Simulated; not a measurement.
# AlHO2: the band gap up the ladder of functionals

One table from this session's results is given with a row withheld; the runs are named, their logs left out.

Code: an electronic-structure code. PAW datasets, plane waves. The values are computed, spin-unpolarised, and not measurements.

### The cell

The cell was relaxed beforehand with r2SCAN.

The symmetry is Pmn2_1 (No. 31, orthorhombic); a = 2.832 Å, b = 4.226 Å, c = 4.714 Å in the conventional setting, 7.05 Å³ an atom. Near Al stand 6 O at 1.86–2.04 Å; near H stand 1 O at 1.02 Å; near O stand 1 H at 1.54 Å and 3 Al at 1.86 Å; near O stand 1 H at 1.02 Å.

The structure in full:

```
CELL_PARAMETERS angstrom
2.83224 0.00000 0.00000
0.00000 4.22600 0.00000
0.00000 0.00000 4.71407
ATOMIC_POSITIONS crystal
Al 0.00000 0.72359 0.99919
Al 0.50000 0.27641 0.49919
H 0.00000 0.80673 0.48157
H 0.50000 0.19327 0.98157
O 0.00000 0.50082 0.65790
O 0.50000 0.49918 0.15790
O 0.00000 0.00086 0.35374
O 0.50000 0.99914 0.85374
```

Set-up of the first run:

input.yaml reads:

```yaml
crystal:
  lattice:
    - [2.8322353489, 0.0, 0.0]
    - [0.0, 4.2259989888, 0.0]
    - [0.0, 0.0, 4.7140745029]
  atoms:
    - { symbol: Al, position: [0.0, 0.7235868285, -0.0008140351] }
    - { symbol: Al, position: [0.5, 0.2764131715, 0.4991859649] }
    - { symbol: H, position: [0.0, 0.806728503, 0.4815727775] }
    - { symbol: H, position: [0.5, 0.193271497, 0.9815727775] }
    - { symbol: O, position: [0.0, 0.5008249402, 0.6578964791] }
    - { symbol: O, position: [0.5, 0.4991750598, 0.1578964791] }
    - { symbol: O, position: [0.0, 0.0008626194, 0.3537447784] }
    - { symbol: O, position: [0.5, 0.9991373806, 0.8537447784] }
kpoints:
  mp_grid: { grid: [10, 6, 6] }
  band_path:
    path:
      - [[0.0, 0.0, 0.0], [0.5, 0.0, 0.0], [0.5, 0.5, 0.0], [0.0, 0.5, 0.0], [0.0, 0.0, 0.0], [0.0, 0.0, 0.5], [0.5, 0.0, 0.5], [0.5, 0.5, 0.5], [0.0, 0.5, 0.5], [0.0, 0.0, 0.5]]
      - [[0.5, 0.0, 0.0], [0.5, 0.0, 0.5]]
      - [[0.0, 0.5, 0.0], [0.0, 0.5, 0.5]]
      - [[0.5, 0.5, 0.0], [0.5, 0.5, 0.5]]
    npoints: 10
hamiltonian:
  xc: pbe
scf:
  occupations: { method: fermi_dirac, width: 0.02 }
  n_extra_bands: 6
output:
  forces: true
  stress: true
  eigenvalues: true
```

Launch:

```sh
dft run input.yaml --threads 2 --pin off --max-ram 29491MiB --backend cpu --events-out ev --progress --plain --runs-dir out
```

Steps of the session up to this table: Band structure with PBE; r2SCAN; Single point with HSE06; Single point with PBE0.

One of the session's tables, all rows but one given; the rest of the session is left out.

| level | gap (eV) |
| --- | --- |
| PBE | 6.01 |
| r2SCAN | ? |
| HSE06 | 7.86 |
| PBE0 | 8.61 |

**Question.** Estimate the row for r2SCAN.

As computed: gap (eV): 6.86. In the column «gap (eV)» it lies between PBE (6.01) and HSE06 (7.86).

Meshes: PBE 10×6×6, r2SCAN 10×6×6, HSE06 6×4×4, PBE0 6×4×4

PBE reaches 76 % of the HSE06 value, and r2SCAN 87 %. PBE0 lies 0.75 eV above HSE06, which differs from it by screening the long-range exchange.

Limits of these values: Warnings in the runs' records: stress exchange threshold loose, stress scf threshold loose.

Wall time of the runs with 8 atoms in the input: PBE band structure, 9.8 s on 2 threads; r2SCAN single point, 14 s on 2 threads; HSE06 single point, 73 s on one NVIDIA H100 GPU, with 2 threads; PBE0 single point, 92 s on one NVIDIA H100 GPU, with 2 threads. They ran on 2 threads of AMD EPYC 7R13 (Zen 3), plus one NVIDIA H100 GPU for 2 of the runs. The times give a sense of scale, and aren't a controlled comparison. The hosts were shared, and the program was a development build.
